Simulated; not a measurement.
This input for Ag2O was spoiled on purpose:

```yaml
crystal:
  lattice:
    - [3.190061643337, -2.886743222632e-11, 0.0]
    - [-1.595030821643, 2.762674422783, 0.0]
    - [0.0, 0.0, 4.9953642689]
  atoms:
    - { symbol: Ag, position: [0.3333333333333, 0.6666666666667, 0.2887489568] }
    - { symbol: Ag, position: [0.6666666666667, 0.3333333333333, 0.7112510432] }
    - { symbol: O, position: [0.0, 0.0, 0.0] }
basis:
  ecutwfc: 420
  ecutrho_ratio: 4
kpoints:
  mp_grid: { grid: [12, 12, 8], kspacing: 0.3 }
hamiltonian:
  xc: pbe
scf:
  occupations: { method: gaussian, width: 0.05 }
  max_iter: 80
output:
  forces: true
  stress: true
```

Launched as:
```sh
dft run input.yaml --threads 2 --pin off --max-ram 2662MiB --backend cpu --events-out ev --progress --plain --runs-dir out
```

Task: What is wrong with it?

Result: Both a mesh and a spacing. Against the sound input: kpoints.mp_grid.kspacing: 0.3 (the cap on iterations is only a precaution).

What the program printed:

```
Error: invalid value for `kpoints.mp_grid.kspacing`: mutually exclusive with `grid` — set one or the other
```

The input was refused before any iteration. It ran for 0.05 s on 2 threads of Arm Neoverse V2 (shared host), peak memory 0.068 GiB. The run before the change (PBE, 420 eV, 12×12×8 mesh) gave:

| run | P (GPa) | gap on the mesh (eV) | cell moment (μB) | largest force component (eV/Å) |
| --- | --- | --- | --- | --- |
| sound | 0.0 | metal | – | 0.000 |

The chain of runs began from a cell as deposited in COD, expanded in volume. Of that entry: the entry's cell lengths or inner coordinates differ somewhat from later room-temperature determinations. The relaxed cell keeps the space group but stands far from the database's in volume, proportions or bond lengths, so the results may not describe the measured structure. The database's entry of this formula in the relaxed cell's space group, P-3m1, has axes of 3.072 × 3.072 × 4.941 Å and 13.46 Å³/atom (1963), the relaxed one 3.190 × 3.190 × 4.995 Å and 14.67.
